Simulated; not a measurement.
The calculation used DFT PBE, scalar-relativistic, plane waves, PAW. All cells share a 420 eV cutoff and Γ-centred k meshes spaced at most about 0.3 Å⁻¹ (about 0.25 or finer for metals, 2π included). No spin polarisation.

Each guess is relaxed in cell and atoms at zero pressure, on a coarse mesh first where it starts far from rest and then on a converged one. The steps can't lower the symmetry of the start, but it can rise. Energies are static (0 K, no zero-point motion).

This guess for NbH₂ isn't its lowest structure:

```
Nb H
1.0
     1.74310   -2.39960    0.00000
     1.74310    2.39960    0.00000
     0.00000    0.00000    3.90568
Nb H
1 2
Direct
  0.00000 0.00000 0.00000
  0.50000 0.50000 0.50000
  0.00000 0.00000 0.50000
```

Q: What does it relax into?

A: Cmmm at 10.9 Å³/atom → Cmmm at 8.7 Å³/atom. Conventional cell: a = 3.015 Å, b = 4.715 Å, c = 3.654 Å. Nb is surrounded by 2 H at 1.83 Å, 4 H at 2.37 Å, 4 Nb at 2.80 Å, 4 H at 2.98 Å and 2 Nb at 3.01 Å; H on its first site has 2 H at 1.51 Å (long against the sum of covalent radii); H on its second site is surrounded by 2 H at 1.51 Å and 2 Nb at 1.83 Å.

```yaml
crystal:
  lattice:
    - [1.50735, -2.35737, 0.00000]
    - [1.50735, 2.35737, 0.00000]
    - [0.00000, 0.00000, 3.65364]
  atoms:
    - { symbol: Nb, position: [0.00000, 0.00000, 0.00000] }
    - { symbol: H, position: [0.50000, 0.50000, 0.50000] }
    - { symbol: H, position: [0.00000, 0.00000, 0.50000] }
```

Q: How far does this end lie above the lowest form of NbH₂ relaxed in the same way, and what is that form?

A: It lies 0.80 eV/atom above the lowest of the 4 forms computed, a structure that the Crystallography Open Database (COD) lists, of the fluorite type. Space group Fm-3m (No. 225), cubic, a = 4.560 Å. Nb has 8 H at 1.97 Å; H has 4 Nb at 1.97 Å and 6 H at 2.28 Å. That form has 7.9 Å³/atom and no gap on its mesh, nor has the guess's end. Counting H atoms around Nb (those within 1.25 times the shortest such distance or 1.15 times the sum of covalent radii, 1.27 where that leaves under three; a plus sign parts nearer from farther groups), the guess's end has Nb 2+4 and the lowest form has Nb 8.

With hydrogen, zero-point motion can shift such differences by 10 meV/atom or more. Some structure types and database cells were kept out of the candidates from the start, so a known form may be missing.
